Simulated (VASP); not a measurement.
# BeS (F-43m) in VASP: notebook, part 2 of 2

VASP 6.6.1. Earlier steps stand in the parts before.

**4. Optical spectrum, PBEsol+rVV10**

File INCAR:

```
SYSTEM = BeS
PREC = Accurate
ENCUT = 520
EDIFF = 1E-7
ISMEAR = 0
SIGMA = 0.05
LREAL = .False.
LASPH = .True.
NELM = 60
ALGO = Fast
ISIF = 2
LWAVE = .False.
LCHARG = .False.
GGA = PS
LUSE_VDW = .True.
IVDW_NL = 2
BPARAM = 20.0
CPARAM = 0.0093
LOPTICS = .True.
NBANDS = 28
NEDOS = 1000
CSHIFT = 0.1
```

File KPOINTS:

```
Automatic mesh
0
Gamma
  9 9 9
  0 0 0
```

File POSCAR:

```
BeS
1.0
    0.0000000000      2.4250000000      2.4250000000
    2.4250000000      0.0000000000      2.4250000000
    2.4250000000      2.4250000000      0.0000000000
S Be
1 1
Cartesian
    3.6375000000      3.6375000000      3.6375000000
    0.0000000000      0.0000000000      0.0000000000
```

Potentials or basis: VASP PAW PBE potentials, release 64 (S, Be).

Command:

```console
$ cat potpaw_PBE.64/S/POTCAR potpaw_PBE.64/Be/POTCAR > POTCAR
$ mpirun -np 1 vasp_std > vasp.out
```

OUTCAR:

```text
SYSTEM = BeS
   PREC = Accurate
   ENCUT = 520
   EDIFF = 1E-7
   ISMEAR = 0
   LREAL = .False.
   LASPH = .True.
   NELM = 60
   ISIF = 2
   GGA = PS
   IVDW_NL = 2
   BPARAM = 20.0

 ion  position               nearest neighbor table
   1  0.750  0.750  0.750-   2 2.10   2 2.10   2 2.10   2 2.10
   2  0.000  0.000  0.000-   1 2.10   1 2.10   1 2.10   1 2.10

  LATTYP: Found a face centered cubic cell.
 ALAT       =     4.8500000000

  Lattice vectors:

[... 907 lines left out ...]
     0.00000     0.00000     0.00000     0.00000     0.00000     0.00000     0.00000
     0.76001     0.01433     0.01433     0.01433     0.00000     0.00000    -0.00000
     1.52003     0.03092     0.03092     0.03092     0.00000     0.00000    -0.00000
     2.28004     0.05311     0.05311     0.05311     0.00000     0.00000    -0.00000
     3.04006     0.08749     0.08749     0.08749     0.00000     0.00000    -0.00000
     3.80007     0.15119     0.15119     0.15119     0.00000     0.00000    -0.00000
[... 92 lines left out ...]
    74.48136     0.00018     0.00018     0.00018     0.00000     0.00000     0.00000
    75.24137     0.00017     0.00017     0.00017     0.00000     0.00000     0.00000

  frequency dependent      REAL DIELECTRIC FUNCTION (independent particle, no local field effects) density-density
     E(ev)        X           Y           Z          XY          YZ          ZX
  --------------------------------------------------------------------------------------------------------------
     0.00000     5.93085     5.93085     5.93085     0.00000     0.00000    -0.00000
     0.76001     5.98458     5.98458     5.98458     0.00000     0.00000    -0.00000
     1.52003     6.15410     6.15410     6.15410     0.00000     0.00000    -0.00000
     2.28004     6.46802     6.46802     6.46802     0.00000     0.00000    -0.00000
     3.04006     6.99038     6.99038     6.99038     0.00000     0.00000    -0.00000
     3.80007     7.86659     7.86659     7.86659     0.00000     0.00000    -0.00000
[... 92 lines left out ...]
    74.48136     0.93532     0.93532     0.93532    -0.00000    -0.00000     0.00000
    75.24137     0.93667     0.93667     0.93667    -0.00000    -0.00000     0.00000

  frequency dependent IMAGINARY DIELECTRIC FUNCTION (independent particle, no local field effects) current-current
     E(ev)      X         Y         Z        XY        YZ        ZX
  --------------------------------------------------------------------------------------------------------------
     0.00000    12.97808    12.97808    12.97808    -0.00000     0.00000     0.00000
     0.76001     1.32600     1.32600     1.32600    -0.00000     0.00000     0.00000
     1.52003     0.70907     0.70907     0.70907    -0.00000     0.00000     0.00000
     2.28004     0.53275     0.53275     0.53275    -0.00000     0.00000     0.00000
     3.04006     0.48160     0.48160     0.48160    -0.00000     0.00000     0.00000
     3.80007     0.51264     0.51264     0.51264    -0.00000     0.00000     0.00000
[... 92 lines left out ...]
    74.48136     0.00001     0.00001     0.00001     0.00000    -0.00000    -0.00000
    75.24137     0.00001     0.00001     0.00001     0.00000    -0.00000    -0.00000

  frequency dependent      REAL DIELECTRIC FUNCTION (independent particle, no local field effects) current-current
     E(ev)        X           Y           Z          XY          YZ          ZX
  --------------------------------------------------------------------------------------------------------------
     0.00000     5.92755     5.92755     5.92755     0.00000    -0.00000    -0.00000
     0.76001     5.98067     5.98067     5.98067     0.00000    -0.00000    -0.00000
     1.52003     6.14991     6.14991     6.14991     0.00000    -0.00000    -0.00000
     2.28004     6.46328     6.46328     6.46328     0.00000    -0.00000    -0.00000
     3.04006     6.98463     6.98463     6.98463     0.00000    -0.00000    -0.00000
     3.80007     7.85886     7.85886     7.85886     0.00000    -0.00000    -0.00000
[... 92 lines left out ...]
    74.48136     0.93533     0.93533     0.93533    -0.00000     0.00000     0.00000
    75.24137     0.93668     0.93668     0.93668    -0.00000     0.00000     0.00000
```

OSZICAR:

```text
N       E                     dE             d eps       ncg     rms          rms(c)
DAV:   1     0.230050481965E+02    0.23005E+02   -0.32224E+03  1960   0.241E+02
DAV:   2    -0.979133080819E+01   -0.32796E+02   -0.31353E+02  2488   0.717E+01
DAV:   3    -0.106924447791E+02   -0.90111E+00   -0.89534E+00  2412   0.101E+01
DAV:   4    -0.106950436468E+02   -0.25989E-02   -0.25986E-02  2392   0.596E-01
DAV:   5    -0.106950535607E+02   -0.99139E-05   -0.99138E-05  2368   0.384E-02    0.535E+00
RMM:   6    -0.105573384498E+02    0.13772E+00   -0.12032E-02  2005   0.307E-01    0.366E+00
RMM:   7    -0.105088442033E+02    0.48494E-01   -0.18658E-02  2135   0.401E-01    0.758E-01
RMM:   8    -0.105086306221E+02    0.21358E-03   -0.97581E-04  2274   0.112E-01    0.950E-02
RMM:   9    -0.105086676238E+02   -0.37002E-04   -0.77581E-05  2396   0.330E-02    0.450E-02
RMM:  10    -0.105086903038E+02   -0.22680E-04   -0.16917E-05  2352   0.149E-02    0.155E-02
RMM:  11    -0.105086892645E+02    0.10393E-05   -0.22953E-06  2377   0.567E-03    0.718E-03
RMM:  12    -0.105086894125E+02   -0.14801E-06   -0.19032E-07  2419   0.187E-03    0.126E-03
RMM:  13    -0.105086894339E+02   -0.21366E-07   -0.31132E-08  2085   0.754E-04
   1 F= -.10508689E+02 E0= -.10508689E+02  d E =-.844106E-15
 imaginary and real dielectric function
```

Results:

```yaml
Free_energy: -10.5087 eV
Pressure: -0.8 GPa
Band_gap_on_the_k_mesh: 3.00 eV, indirect (least direct gap 5.60 eV)
```

Levels at points of the mesh, in eV from the valence-band top:
```csv
k point,band 1,band 2,band 3,band 4,band 5,band 6,band 7,band 8
"(0.00, 0.00, 0.00)",-13.72,0.00,0.00,0.00,5.60,5.60,5.60,5.68
```

Dielectric function (mean over the directions given):
```csv
energy (eV),real part,imaginary part
0.30,5.94,0.01
0.76,5.98,0.01
1.29,6.09,0.03
1.75,6.23,0.04
2.28,6.47,0.05
2.81,6.81,0.08
3.27,7.21,0.10
3.80,7.87,0.15
4.33,8.88,0.24
4.79,10.30,0.41
5.32,13.86,1.25
5.85,17.89,8.39
6.31,12.44,15.10
6.84,3.25,21.01
7.30,1.83,11.39
7.83,-0.82,13.05
8.36,-6.07,13.01
8.82,-8.59,5.96
9.35,-3.40,3.28
9.88,-2.58,3.44
10.34,-1.40,3.27
10.87,-2.13,2.97
11.40,-3.50,3.10
11.86,-2.30,1.55
12.39,-1.74,1.56
12.92,-1.22,1.53
13.38,-1.47,1.35
13.91,-1.23,0.92
14.36,-1.01,1.03
14.90,-0.91,0.87
15.43,-1.18,0.71
15.88,-0.79,0.41
16.42,-0.50,0.48
16.95,-0.50,0.50
17.40,-0.41,0.52
17.94,-0.35,0.50
18.47,-0.20,0.34
18.92,-0.16,0.34
19.46,-0.10,0.29
19.99,-0.03,0.57
```

Caveat: spectra need much finer meshes, so this one isn't converged; independent-particle spectra lack excitons; the PAW data sets were made with another functional, which shifts forces and pressure a little; an odd mesh through Γ misses points on the zone boundary, where band edges often lie.

**5. Overview**

```tsv
task	level	potentials or basis	cell	cutoff (eV)	smearing	other keys	gap on the mesh (eV)	pressure (GPa)
band structure	PBE+rVV10	VASP PAW PBE potentials, release 54 (S, Be)	volume scaled by 1.25	520	gaussian 0.01 eV	MAXMIX = 10; ADDGRID = yes	3.49	-13.6
density of states	RPBE	VASP PAW PBE potentials, release 64 (S, Be)	atoms moved at random, drawn with an rms of 0.1 Å	500	gaussian 0.05 eV	-	2.85	4.9
optical spectrum	PBEsol+rVV10	VASP PAW PBE potentials, release 64 (S, Be)	as given	520	gaussian 0.05 eV	-	3.00	-0.8
```

Alike in all rows: no spin polarisation; k mesh 9 × 9 × 9.

Caveats: the PAW data sets were made with another functional, which shifts forces and pressure a little (some runs); an odd mesh through Γ misses points on the zone boundary, where band edges often lie (some runs); spectra need much finer meshes, so this one isn't converged (some runs); independent-particle spectra lack excitons (some runs).

Total energies depend on the potentials used, so only differences within one code and one set of settings carry meaning.
